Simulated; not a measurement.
## Gd3LuCo4Si4 with basis.ecutwfc changed

All numbers are calculated (PBE, collinear spin, no spin-orbit coupling; PAW set soft_2, 420 eV, k-mesh 4×4×4), not measured. These are the settings of the reference run.

Cell:

```cif
data_structure
_symmetry_space_group_name_H-M 'P 1'
_symmetry_Int_Tables_number 1
_cell_length_a 5.5374
_cell_length_b 5.5381
_cell_length_c 6.8270
_cell_angle_alpha 89.998
_cell_angle_beta 89.997
_cell_angle_gamma 90.001
_cell_volume 209.36
loop_
_atom_site_label
_atom_site_type_symbol
_atom_site_fract_x
_atom_site_fract_y
_atom_site_fract_z
_atom_site_occupancy
Co1 Co 0.00011 0.99975 0.00233 1
Co2 Co 0.49994 0.49992 0.00233 1
Co3 Co 0.00011 0.49991 0.00233 1
Co4 Co 0.49994 0.99974 0.00233 1
Gd1 Gd 0.75002 0.24983 0.32862 1
Lu1 Lu 0.25002 0.74983 0.31171 1
Gd2 Gd 0.25003 0.24983 0.67392 1
Gd3 Gd 0.75002 0.74983 0.67392 1
Si1 Si 0.25002 0.74983 0.81834 1
Si2 Si 0.75003 0.24984 0.81794 1
Si3 Si 0.25002 0.24983 0.18896 1
Si4 Si 0.75002 0.74983 0.18896 1
```

The reference run of this cell is solved again as a single point with these keys changed:

| key | reference run | changed run |
| --- | --- | --- |
| basis.ecutwfc | 420 | 500 eV |

**Question.** How far do the results move?

**Answer.** 

| quantity | reference run | changed run |
| --- | --- | --- |
| energy, changed less reference (meV an atom) | 0 | -1.1 |
| pressure (GPa) | 0.0 | 0.0 |
| largest force (eV/Å) | 0.02 | 0.02 |
| gap on the mesh (eV) | 0.00 | 0.00 |
| moment of the cell (μB) | 21.98 | 21.98 |

The energy moves by 1.1 meV an atom (0.01 eV for the cell). It took 28 iterations.

Caveats: the reference run: Gd without a U keeps its half-filled shell, but its 4f levels lie too near the Fermi level; the reference run: open f or d shells may hold a state above the lowest; a single point, atoms not relaxed again.

Run times: of two timed runs behind this (inputs of 12 atoms), the shorter took 39 s of wall time and the longer 2.2 min, on 8 threads of Intel Xeon 6975P-C (Granite Rapids). For example: PBE cell relaxation, 2.2 min. Launch command: `dft run input.yaml --threads 8 --pin off --max-ram 14336MiB --backend cpu --events-out ev --progress --plain --runs-dir out`. The hosts were shared, so the times are rough. The program was a development build.
